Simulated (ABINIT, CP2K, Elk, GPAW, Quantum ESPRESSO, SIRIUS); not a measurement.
# Cost and result for the equilibrium volume of Ta

```
Ta
1.0
     0.00000    2.11000    2.11000
     2.11000    0.00000    2.11000
     2.11000    2.11000    0.00000
Ta
1
Direct
  0.00000 0.00000 0.00000
```

This isn't the form of Ta at room conditions, which is bcc.

```tsv
rung	level	program and potentials	cutoff (eV)	k mesh	smearing	task	core time	chip	equilibrium volume (Å³/atom)	notes
GGA	PBEsol	ABINIT, PseudoDojo NC SR PBEsol v0.4.1 standard	789	8 × 8 × 8	fermi-dirac 0.05	relaxation of cell and atoms	-	Arm Neoverse V1	18.35	-
LDA	LDA	GPAW, the program's PAW data sets (release 1.2.1) made for this functional	600	11 × 11 × 11	fermi-dirac 0.05	equation of state	-	Arm Neoverse V2	17.75	-
GGA	PBEsol	GPAW, PAW data sets generated for this functional	600	11 × 11 × 11	fermi-dirac 0.05	equation of state	-	Arm Neoverse V2	18.26	-
LDA	LDA	Quantum ESPRESSO, GBRV 1.5 LDA	762	11 × 11 × 11	fermi-dirac 0.05	equation of state	90 s	Arm Neoverse V2	(a)	-
GGA	PBEsol	Quantum ESPRESSO, GBRV 1.5 PBEsol	762	11 × 11 × 11	fermi-dirac 0.05	equation of state	93 s	Arm Neoverse V2	18.23	-
GGA	PBEsol	SIRIUS, PseudoDojo 0.4.1 PBEsol standard (scalar relativistic)	807	11 × 11 × 11	fermi-dirac 0.05	equation of state	-	Arm Neoverse V2	(b)	-
LDA	LDA	Elk, all-electron APW+lo, large basis	-	11 × 11 × 11	fermi-dirac 0.05	equation of state	-	Arm Neoverse V1	17.75	-
meta-GGA	r2SCAN	CP2K, POTENTIAL_UZH Ta GTH-SCAN-q13; TZVP-MOLOPT-SCAN-GTH basis	-	11 × 11 × 11	fermi-dirac 0.1	equation of state	-	Arm Neoverse V1	18.27	atomic basis
```

Times are single runs on shared hosts, so they are rough; meshes, cutoffs and the tasks' sizes weigh on the time. All rows: no spin polarisation. Smearing widths are in eV. For a metal such meshes aren't converged. Meshes differ between rows, which moves values too. Meshes are those of the run's cell of 1 atom unless a note names another. Relaxations start from the cell shown or near it and stop with a little pressure left. Runs on faulty files, with rough fits or with known faults for this quantity aren't shown. PBE isn't shown for this crystal. No row holds spin-orbit coupling.

**Question.** Estimate the values left out from the other rows.

**Answer.** (a) 17.77 Å³/atom; (b) 18.25 Å³/atom.

The version of Quantum ESPRESSO was 7.5.
